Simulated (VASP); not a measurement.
Crystal: CsMg3.

```xyz
4
Lattice="3.7526 0.0000 0.0000 0.0000 4.9008 0.0000 0.0000 0.0000 8.4345" Properties=species:S:1:pos:R:3 pbc="T T T"
Cs    1.8763    0.0000    1.1605
Mg    1.8763    2.4504    6.3178
Mg    0.0000    2.4504    3.7886
Mg    0.0000    0.0000    5.6021
```

The cell comes from a database or a generator and needn't be the stable form of this composition.

```yaml
Program: VASP 6.6.1
Task: relaxation of cell and atoms
Functional: RPBE
Potentials_or_basis: VASP PAW PBE potentials, release 64 (Cs_sv, Mg)
Cutoff: 600 eV
k_mesh: 5 × 5 × 3
Occupations: fermi-dirac, width 0.05 eV
Spin: no spin polarisation
```

At the start: pressure 0.6 GPa; volume 38.78 Å³/atom.

Problem. How do energy, volume and symmetry change on relaxing?

Solution. Over 9 steps the energy falls by 9.9 meV/atom and the volume is 40.59 Å³/atom (+4.7 %); space group Pmm2 (No. 25, to 0.05 Å).

Step by step:
```csv
step,energy change (eV),largest force (eV/Å),pressure (GPa),volume (Å³)
1,0.0000,0.0855,0.64,155.12
2,-0.0260,0.0572,0.26,158.60
3,-0.0353,0.0991,-0.18,163.27
4,-0.0357,0.0889,-0.11,162.49
5,-0.0373,0.0715,-0.06,161.88
6,-0.0383,0.0380,0.04,160.81
7,-0.0388,0.0260,0.04,160.99
8,-0.0395,0.0108,0.05,161.56
9,-0.0397,0.0051,-0.02,162.34
```

Final structure:
```
CELL_PARAMETERS angstrom
3.70947 0.00000 0.00000
0.00000 5.11889 0.00000
0.00000 0.00000 8.54961
ATOMIC_POSITIONS crystal
Cs 0.50000 0.00000 0.13644
Mg 0.50000 0.50000 0.74496
Mg 0.00000 0.50000 0.45267
Mg 0.00000 0.00000 0.66593
```

Caveat: the PAW data sets were made with another functional, which shifts forces and pressure a little.

The RPBE cell relaxation behind this (4 atoms in its input) took 1.8 min of wall time on one MPI rank of Intel Xeon 6975P-C (Granite Rapids). Command: `mpirun -np 1 vasp_std > vasp.out`. The host was shared with other jobs.
